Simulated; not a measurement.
Varying the input for YC2

All trials start from this input:

```yaml
crystal:
  lattice:
    - [-1.8368480208, 1.8368480208, 3.0930619786]
    - [1.8368480208, -1.8368480208, 3.0930619786]
    - [1.8368480208, 1.8368480208, -3.0930619786]
  atoms:
    - { symbol: "Y", position: [0.0, 0.0, 0.0] }
    - { symbol: C, position: [0.60468846, 0.60468846, 0.0] }
    - { symbol: C, position: [0.39531154, 0.39531154, 0.0] }
basis:
  ecutwfc: 420
kpoints:
  mp_grid: { grid: [6, 6, 6] }
hamiltonian:
  xc: pbe
scf:
  occupations: { method: gaussian, width: 0.1 }
output:
  forces: true
  stress: true
  eigenvalues: true
```

Command:

```bash
dft run input.yaml --threads 1 --pin off --max-ram 1331MiB --backend cpu --events-out ev --progress --plain --runs-dir out
```

The run converges in 6 SCF iterations on 30 irreducible k-points: pressure 0.89 GPa, largest force 0.380 eV/Å, no gap.

These settings were drawn at random to show what each does; none of the numbers is a converged property of the crystal. Each trial's input is given as a difference from the reference's; energies are extrapolated to zero smearing where there is one, and pressure is positive in compression. Charged cells sit in a uniform background, and their pressures hang on that convention.

Trial 1:

```diff
+total_charge: 0.25
 kpoints:
-  mp_grid: { grid: [6, 6, 6] }
+  mp_grid: { kspacing: 0.74 }
 hamiltonian:
-  xc: pbe
+  xc: lda
 scf:
+  n_extra_bands: 2
```

The run converges in 6 SCF iterations on 13 irreducible k-points: pressure -0.13 GPa (with the neutralising background of the charged cell), largest force 0.521 eV/Å, no gap.

Trial 2 (volume scaled):

```diff
 crystal:
   lattice:
-    - [-1.8368480208, 1.8368480208, 3.0930619786]
-    - [1.8368480208, -1.8368480208, 3.0930619786]
-    - [1.8368480208, 1.8368480208, -3.0930619786]
+    - [-1.7615545088, 1.7615545088, 2.9662754963]
+    - [1.7615545088, -1.7615545088, 2.9662754963]
+    - [1.7615545088, 1.7615545088, -2.9662754963]
 basis:
-  ecutwfc: 420
+  ecutwfc: 500
 kpoints:
-  mp_grid: { grid: [6, 6, 6] }
+  mp_grid: { grid: [2, 2, 2], shift: [0.8, 0.19, 0.69] }
 hamiltonian:
-  xc: pbe
+  xc: r2scan
 scf:
+  convergence: { dr2_threshold: "1e-9 eV" }
```

The run converges in 9 SCF iterations on 8 irreducible k-points: pressure 25.21 GPa, largest force 3.370 eV/Å, no gap. It warns that the SCF threshold is loose for the stress; that the mesh lowers the symmetry.

Trial 3:

```diff
 basis:
-  ecutwfc: 420
+  ecutwfc: "24 Ha"
 hamiltonian:
+  dispersion: none
```

The run converges in 6 SCF iterations on 30 irreducible k-points: pressure 0.88 GPa, largest force 0.374 eV/Å, no gap.

Trial 4:

```diff
 scf:
-  occupations: { method: gaussian, width: 0.1 }
+  occupations: { method: tetrahedron_uncorrected }
```

The run converges in 6 SCF iterations on 30 irreducible k-points: energy 46.5 meV per atom above the reference, pressure 1.55 GPa, largest force 0.347 eV/Å, no gap. It warns that the printed bands weren't solved further after the SCF.

Trial 5:

```diff
 hamiltonian:
-  xc: pbe
+  xc: rpbe
 scf:
-  occupations: { method: gaussian, width: 0.1 }
+  occupations: { method: fermi_dirac, width: "300 K" }
+  convergence: { dr2_threshold: "1e-4 eV" }
 output:
+  dos: {}
```

The run converges in 6 SCF iterations on 30 irreducible k-points: pressure 3.96 GPa, largest force 0.671 eV/Å, no gap. It warns that the SCF threshold is loose for the forces; that the SCF threshold is loose for the stress. Forces of RPBE on these PAW sets can be off by 10 %.

Trial 6:

```diff
+total_charge: 19
 hamiltonian:
-  xc: pbe
+  xc: pbesol
+  dispersion: d4
 scf:
+  max_iter: 3
 output:
-  forces: true
-  stress: true
+  forces: false
+  stress: false
```

The program refuses the input:

```text
Error: inconsistent input (total_charge): 19 leaves 0.000 electrons of the 19 valence electrons — a charged cell must keep at least one electron
```

Next try, with these keys changed back:

```diff
-total_charge: 19
```

The run stops unconverged after 3 SCF iterations:

```text
Error: did not converge after 3 iterations: dr2 = 1.73e-4 (threshold 1.00e-7), under the density mixer `msr1`, which `scf.mixing.algorithm: auto` chose by the deck's other keys (type `scf.mixing.algorithm: msr1` to keep it); raise `scf.max_iter`, which need not help a stalled SCF …
```

Next try, with these keys changed back:

```diff
 scf:
-  max_iter: 3
+  max_iter: 91
```

The run converges in 6 SCF iterations on 30 irreducible k-points: no gap.

Time and hardware: 8 of the runs behind this (inputs of 3 atoms; 1 unconverged or failed) lasted 2.8 to 7.3 s of wall time each (median 3.7 s), on one thread (processor not recorded). For example: LDA single point, 2.8 s; PBEsol+D4 single point, 3.6 s; PBE single point (3 runs), 3.6 to 5.1 s each; RPBE single point, 4.7 s; r2SCAN single point, 7.3 s. The times give a sense of scale, and aren't a controlled comparison. The program was a development build.
